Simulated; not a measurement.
## WN2: the effect of functional

WN2:

```
W N
1.0
     2.91641    0.00000    0.00000
    -1.45821    2.52569    0.00000
     0.00000    0.00000    3.90111
W N
1 2
Direct
  0.66667 0.33333 0.50000
  0.00000 0.00000 0.18175
  0.00000 0.00000 0.81825
```

The cell comes from a database or a generator and needn't be the stable form of this composition.

Alike in all runs:

```yaml
Program: an electronic-structure code
Task: band structure
Potentials_or_basis: built-in PAW
k_mesh: 10 × 10 × 7
Occupations: fermi-dirac, width 0.05 eV
Spin: no spin polarisation
```

```tsv
functional	cutoff	pressure (GPa)
LDA	420 eV (not typed: the program's choice for these potentials)	-12.9
PBE	420 eV (not typed: the program's choice for these potentials)	3.3
PBEsol	420 eV (not typed: the program's choice for these potentials)	-6.1
RPBE	420 eV (not typed: the program's choice for these potentials)	8.3
revPBE	420 eV (not typed: the program's choice for these potentials)	?
BLYP	420 eV (not typed: the program's choice for these potentials)	15.0
r2SCAN	500 eV (not typed: the program's choice for these potentials)	-2.5
```

Task: What does the run with functional revPBE give?

Result: Pressure 6.9 GPa.

Caveats: the PAW data sets come from PBE, with cores solved anew for the run's functional, which leaves a small shift of forces and pressure (some runs).

Wall time of the runs with 3 atoms in the input: PBEsol band structure, 3.6 s; BLYP band structure, 3.9 s; PBE band structure, 4 s; revPBE band structure, 4.1 s; LDA band structure, 4.5 s; RPBE band structure, 5.1 s; r2SCAN band structure, 6.6 s. They ran on 2 threads of Intel Xeon at 2.7 GHz. The times give a sense of scale, and aren't a controlled comparison. The hosts were shared, so the times are rough. The program was a development build.
